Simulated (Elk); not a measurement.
**NdAl: Fourier components of the all-electron density**

```
CELL_PARAMETERS angstrom
3.72638 0.00000 0.00000
0.00000 3.72638 0.00000
0.00000 0.00000 3.72638
ATOMIC_POSITIONS crystal
Nd 0.00000 0.00000 0.00000
Al 0.50000 0.50000 0.50000
```

Atoms are numbered in the order listed.

The cell is the one relaxed in the Materials Project (mp-12793), not relaxed further here; entries there can be hypothetical.

Where the f shell is localised, expect the real compound to differ from this run without U.

Runs of this kind can end on a higher state of the open shell or of the magnetic order, so this needn't be the ground state of the method.

No spin–orbit coupling, which matters for the heavy atoms here.

These are results of Elk 11.2.3 with local patches, DFT, PBE, all-electron APW+lo, Dirac cores, scalar-relativistic bands, not measurements.

The runs use a Γ-centred 8×8×8 k mesh, Fermi–Dirac smearing of 0.0544 eV, R·Kmax = 8 on the mean sphere radius, lmax = 10, spin-polarised from start moments Nd1 up, ending with a cell moment of 3.82 μB; Elk's stock basis has no local orbital for empty d or f shells, so empty levels can lie too high; no run of a second program bears this one out, and levels, gaps and moments can depend on Elk's basis and start.

|F| is in electrons for the cell listed above (2 atoms), for atoms at rest (no thermal factor, no anomalous dispersion); h k l refer to that cell's reciprocal vectors, one member of each set of equal d and |F|.

```tsv
h k l	count	d (Å)	sin θ/λ (1/Å)	F modulus (e)
1 0 0	6	3.7264	0.134	42.46
1 -1 0	12	2.6350	0.190	58.31
1 1 1	8	2.1514	0.232	37.70
0 0 2	6	1.8632	0.268	?
1 2 0	24	1.6665	0.300	34.18
1 -2 1	24	1.5213	0.329	47.91
0 2 -2	12	1.3175	0.380	44.73
0 3 0	6	1.2421	0.403	29.87
1 -2 2	24	1.2421	0.403	29.86
3 1 0	24	1.1784	0.424	?
1 -3 1	24	1.1235	0.445	28.45
2 -2 -2	8	1.0757	0.465	?
```

(1) Fill in the row 3 1 0.

(2) Fill in the row 0 0 2.

(3) Fill in the row 2 -2 -2.

(4) What is F(000)?

Answers

(1) |F| = 42.13 e.

(2) |F| = 52.15 e.

(3) |F| = 39.88 e.

(4) The number of electrons in the cell, 73.

The Elk run behind this (2 atoms in its input) took 2.5 min of wall time on one thread of Arm Neoverse V1. Command: `OMP_NUM_THREADS=1 elk`. The host was shared with other jobs, which can slow a run.
